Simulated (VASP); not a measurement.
Input of a VASP 6.6.1 run:

File INCAR:

```
PREC     = Accurate       # precision mode
ENCUT    = 520            # plane-wave cutoff, eV
EDIFF    = 1E-6           # SCF threshold, eV
ISMEAR   = 0              # smearing method
SIGMA    = 0.15           # smearing width, eV
LREAL    = F              # projectors in reciprocal space
LASPH    = T              # aspherical terms in the spheres
NELM     = 60             # most SCF steps
ALGO     = Normal         # electronic algorithm
ISIF     = 2              # what is computed and relaxed
LWAVE    = F              # write WAVECAR
LCHARG   = T              # write CHGCAR
GGA      = PE             # functional
IVDW     = 12             # dispersion correction
LELF     = T              # ELF
LVHAR    = T            
NBANDS   = 8              # bands
```

KPOINTS

```
regular mesh
0
Gamma
  28 28 28
```

POSCAR

```
Si
1.0
    0.0000000000      1.9005204428      1.8530074317
    1.9005204428      0.0000000000      1.8530074317
    1.9005204428      1.9005204428      0.0000000000
Si
1
Direct
    0.0000000000      0.0000000000      0.0000000000
```

Potentials or basis: VASP PAW PBE potentials, release 64 (Si).

Command:

```console
$ cat potpaw_PBE.64/Si/POTCAR > POTCAR
$ mpirun -np 1 vasp_std > vasp.out
```

(1) Predict the band gap on the k mesh.

(2) Predict the dispersion energy per atom.

(3) Estimate the pressure.

## Answers

(1) zero (bands 2 and 3 overlap by 15.50 eV).

(2) -0.464 eV.

(3) 1.8 GPa.

Caveat: the cell differs from its parent crystal (strain +0.000 along x and y, -0.025 along z).

Time and hardware: the PBE+D3(BJ) single point behind this took 76 s (wall time) on one MPI rank of Intel Xeon Platinum 8488C (Sapphire Rapids). The host was shared with other jobs, which can slow a run.
